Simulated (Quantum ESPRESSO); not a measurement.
# CrB2 (P6/mmm) in Quantum ESPRESSO: settings compared, part 2 of 2

Quantum ESPRESSO 7.5.

## 3. Band structure, r2SCAN, collinear spin, ferromagnetic start

pw.in reads:

```
&CONTROL
  calculation = 'scf'
  prefix = 'pwscf'
  outdir = './tmp'
  pseudo_dir = './pseudo'
  tprnfor = .true.
  disk_io = 'low'
/
&SYSTEM
  ibrav = 0
  celldm(1) = 8
  nat = 3
  ntyp = 2
  ecutwfc = 70
  nbnd = 19
  input_dft = 'r2scan'
  occupations = 'smearing'
  smearing = 'fd'
  degauss = 0.00367493
  nspin = 2
  starting_magnetization(1) = 0.2143
  starting_magnetization(2) = 0
  nosym = .true.
/
&ELECTRONS
  conv_thr = 1d-08
  electron_maxstep = 120
  mixing_beta = 0.3
/
ATOMIC_SPECIES
Cr    51.9961 Cr_ONCV_PBE-1.2.upf
B     10.8100 B_ONCV_PBE-1.2.upf
CELL_PARAMETERS alat
  0.7015608237673   0.0000000000000   0.0000000000000
 -0.3507804118837   0.6075694956730   0.0000000000000
  0.0000000000000   0.0000000000000   0.7251824003251
ATOMIC_POSITIONS crystal
Cr     0.0000000000    0.0000000000    0.0000000000
B      0.6666666667    0.3333333333    0.5000000000
B      0.3333333333    0.6666666667    0.5000000000
K_POINTS automatic
8 8 7 0 0 0
```

bands.in reads:

```
&CONTROL
  calculation = 'bands'
  prefix = 'pwscf'
  outdir = './tmp'
  pseudo_dir = './pseudo'
  disk_io = 'low'
  verbosity = 'high'
/
&SYSTEM
  ibrav = 0
  celldm(1) = 8
  nat = 3
  ntyp = 2
  ecutwfc = 70
  nbnd = 19
  input_dft = 'r2scan'
  occupations = 'smearing'
  smearing = 'fd'
  degauss = 0.00367493
  nspin = 2
  starting_magnetization(1) = 0.2143
  starting_magnetization(2) = 0
  nosym = .true.
/
&ELECTRONS
  conv_thr = 1d-08
  electron_maxstep = 120
  mixing_beta = 0.3
  diago_full_acc = .true.
  startingwfc = 'random'
/
ATOMIC_SPECIES
Cr    51.9961 Cr_ONCV_PBE-1.2.upf
B     10.8100 B_ONCV_PBE-1.2.upf
CELL_PARAMETERS alat
  0.7015608237673   0.0000000000000   0.0000000000000
 -0.3507804118837   0.6075694956730   0.0000000000000
  0.0000000000000   0.0000000000000   0.7251824003251
ATOMIC_POSITIONS crystal
Cr     0.0000000000    0.0000000000    0.0000000000
B      0.6666666667    0.3333333333    0.5000000000
B      0.3333333333    0.6666666667    0.5000000000
K_POINTS crystal
60
 0.0000000000  0.0000000000  0.0000000000 1
 0.0714285714  0.0000000000  0.0000000000 1
 0.1428571429  0.0000000000  0.0000000000 1
 0.2142857143  0.0000000000  0.0000000000 1
 0.2857142857  0.0000000000  0.0000000000 1
 0.3571428571  0.0000000000  0.0000000000 1
 0.4285714286  0.0000000000  0.0000000000 1
 0.5000000000  0.0000000000  0.0000000000 1
 0.4444444444  0.1111111111  0.0000000000 1
 0.3888888889  0.2222222222  0.0000000000 1
 0.3333333333  0.3333333333  0.0000000000 1
 0.2916666667  0.2916666667  0.0000000000 1
 0.2500000000  0.2500000000  0.0000000000 1
 0.2083333333  0.2083333333  0.0000000000 1
 0.1666666667  0.1666666667  0.0000000000 1
 0.1250000000  0.1250000000  0.0000000000 1
 0.0833333333  0.0833333333  0.0000000000 1
 0.0416666667  0.0416666667  0.0000000000 1
 0.0000000000  0.0000000000  0.0000000000 1
 0.0000000000  0.0000000000  0.0833333333 1
 0.0000000000  0.0000000000  0.1666666667 1
 0.0000000000  0.0000000000  0.2500000000 1
 0.0000000000  0.0000000000  0.3333333333 1
 0.0000000000  0.0000000000  0.4166666667 1
 0.0000000000  0.0000000000  0.5000000000 1
 0.0714285714  0.0000000000  0.5000000000 1
 0.1428571429  0.0000000000  0.5000000000 1
 0.2142857143  0.0000000000  0.5000000000 1
 0.2857142857  0.0000000000  0.5000000000 1
 0.3571428571  0.0000000000  0.5000000000 1
 0.4285714286  0.0000000000  0.5000000000 1
 0.5000000000  0.0000000000  0.5000000000 1
 0.4583333333  0.0833333333  0.5000000000 1
 0.4166666667  0.1666666667  0.5000000000 1
 0.3750000000  0.2500000000  0.5000000000 1
 0.3333333333  0.3333333333  0.5000000000 1
 0.2962962963  0.2962962963  0.5000000000 1
 0.2592592593  0.2592592593  0.5000000000 1
 0.2222222222  0.2222222222  0.5000000000 1
 0.1851851852  0.1851851852  0.5000000000 1
 0.1481481481  0.1481481481  0.5000000000 1
 0.1111111111  0.1111111111  0.5000000000 1
 0.0740740741  0.0740740741  0.5000000000 1
 0.0370370370  0.0370370370  0.5000000000 1
 0.0000000000  0.0000000000  0.5000000000 1
 0.5000000000  0.0000000000  0.5000000000 1
 0.5000000000  0.0000000000  0.4285714286 1
 0.5000000000  0.0000000000  0.3571428571 1
 0.5000000000  0.0000000000  0.2857142857 1
 0.5000000000  0.0000000000  0.2142857143 1
 0.5000000000  0.0000000000  0.1428571429 1
 0.5000000000  0.0000000000  0.0714285714 1
 0.5000000000  0.0000000000  0.0000000000 1
 0.3333333333  0.3333333333  0.0000000000 1
 0.3333333333  0.3333333333  0.0833333333 1
 0.3333333333  0.3333333333  0.1666666667 1
 0.3333333333  0.3333333333  0.2500000000 1
 0.3333333333  0.3333333333  0.3333333333 1
 0.3333333333  0.3333333333  0.4166666667 1
 0.3333333333  0.3333333333  0.5000000000 1
```

Potentials or basis: SG15 PBE 1.2.

Started as:

```sh
> OMP_NUM_THREADS=1 mpirun -n 2 pw.x -nk 2 -in pw.in > pw.out
> OMP_NUM_THREADS=1 mpirun -n 2 pw.x -nk 2 -in bands.in > bands.out
```

The run converged. Its results:

```yaml
Free_energy: -2434.8898 eV
Band_gap_on_the_k_mesh: none (metal or under the smearing width)
Net_moment: 2.20 μB per cell
Absolute_moment: 2.68 μB per cell
Site_moments: Cr +2.24; B -0.07 μB
Valence_electrons_inside_the_program's_atomic_spheres: Cr 11.82; B 1.34
```

Levels at the corners of the path, in eV from the Fermi level:
Spin up:
| point | band 7 | band 8 | band 9 | band 10 | band 11 | band 12 | band 13 | band 14 | band 15 | band 16 |
| --- | --- | --- | --- | --- | --- | --- | --- | --- | --- | --- |
| Γ | -3.99 | -3.99 | -2.44 | -0.71 | -0.71 | 2.26 | 2.26 | 5.90 | 5.90 | 8.05 |
| M | -4.18 | -4.17 | -3.84 | -1.07 | -0.50 | -0.07 | 4.18 | 6.18 | 7.68 | 8.32 |
| K | -8.64 | -3.05 | -3.05 | -1.09 | -0.99 | -0.99 | 6.22 | 6.22 | 10.13 | 10.13 |
| Γ | -3.99 | -3.99 | -2.44 | -0.71 | -0.71 | 2.26 | 2.26 | 5.90 | 5.90 | 8.05 |
| A | -2.23 | -2.23 | -2.11 | -2.11 | -1.29 | -0.44 | -0.44 | 7.75 | 10.04 | 10.04 |
| L | -5.66 | -5.20 | -4.18 | -0.96 | -0.38 | 2.11 | 2.67 | 3.38 | 5.99 | 11.18 |
| H | -6.74 | -4.46 | -4.46 | -1.02 | 1.87 | 1.87 | 1.92 | 1.92 | 5.84 | 12.90 |
| A | -2.23 | -2.23 | -2.11 | -2.11 | -1.29 | -0.44 | -0.44 | 7.75 | 10.04 | 10.04 |
| L | -5.66 | -5.20 | -4.18 | -0.96 | -0.38 | 2.11 | 2.67 | 3.38 | 5.99 | 11.18 |
| M | -4.18 | -4.17 | -3.84 | -1.07 | -0.50 | -0.07 | 4.18 | 6.18 | 7.68 | 8.32 |
| K | -8.64 | -3.05 | -3.05 | -1.09 | -0.99 | -0.99 | 6.22 | 6.22 | 10.13 | 10.13 |
| H | -6.74 | -4.46 | -4.46 | -1.02 | 1.87 | 1.87 | 1.92 | 1.92 | 5.84 | 12.90 |
Spin down:
| point | band 7 | band 8 | band 9 | band 10 | band 11 | band 12 |
| --- | --- | --- | --- | --- | --- | --- |
| Γ | -2.72 | -2.72 | -1.17 | 2.17 | 2.17 | 4.48 |
| M | -3.97 | -3.03 | -1.63 | 1.68 | 3.35 | 3.83 |
| K | -8.29 | -1.56 | -1.56 | 2.10 | 2.10 | 2.91 |
| Γ | -2.72 | -2.72 | -1.17 | 2.17 | 2.17 | 4.48 |
| A | -0.67 | -0.67 | -0.09 | -0.09 | 1.26 | 1.26 |
| L | -5.09 | -4.47 | -3.99 | 3.56 | 3.76 | 4.72 |
| H | -6.78 | -3.85 | -3.85 | 3.76 | 4.46 | 4.46 |
| A | -0.67 | -0.67 | -0.09 | -0.09 | 1.26 | 1.26 |
| L | -5.09 | -4.47 | -3.99 | 3.56 | 3.76 | 4.72 |
| M | -3.97 | -3.03 | -1.63 | 1.68 | 3.35 | 3.83 |
| K | -8.29 | -1.56 | -1.56 | 2.10 | 2.10 | 2.91 |
| H | -6.78 | -3.85 | -3.85 | 3.76 | 4.46 | 4.46 |

Caveat: the k mesh is coarse; the potentials were made for another functional, which shifts forces and pressure; a cell with one magnetic atom can't hold antiferromagnetic order, which such compounds often take.

## 4. For comparison

An earlier run on the cell as given: functional PBEsol; potentials or basis GBRV 1.5 PBEsol; cutoff 612 eV; density cutoff 4898 eV; k mesh 10 × 10 × 9; occupations fermi-dirac, width 0.05 eV; collinear spin, ferromagnetic start; starting moments [3.0, 0.0, 0.0] μB.

* Pressure: -10.7 GPa
* Band gap on the k mesh: none (metal or under the smearing width)
* Net moment: 1.23 μB per cell
* Absolute moment: 1.32 μB per cell
* Site moments: Cr +1.16; B -0.01 μB
* Valence electrons inside the program's atomic spheres: Cr 11.81; B 1.33

## 5. Summary

| task | level | potentials or basis | k mesh | cutoff (eV) | form of the LDA correlation | SCF threshold | symmetry | gap on the mesh (eV) | pressure (GPa) | moment (μB) |
| --- | --- | --- | --- | --- | --- | --- | --- | --- | --- | --- |
| band structure | LDA | GBRV 1.5 LDA | 10 × 10 × 9 | 612 | PZ81 | 6e-10 Ry | - | none | -18.8 | 0.86 |
| band structure | r2SCAN | SG15 PBE 1.2 | 8 × 8 × 7 | 952 | - | 1e-08 Ry | off | none | - | 2.20 |
| single point | PBEsol | GBRV 1.5 PBEsol | 10 × 10 × 9 | 612 | - | 6e-10 Ry | - | none | -10.7 | 1.23 |

Alike in all rows: spin collinear, ferromagnetic start; cell as given; smearing fermi-dirac 0.05 eV.

Caveats: a cell with one magnetic atom can't hold antiferromagnetic order, which such compounds often take; so large a pressure means that the cell lies far from this level's equilibrium, or that cutoff or potentials fall short (some runs); the potentials were made for another functional, which shifts forces and pressure (some runs).

Absolute energies hang on the potentials; compare differences alone.
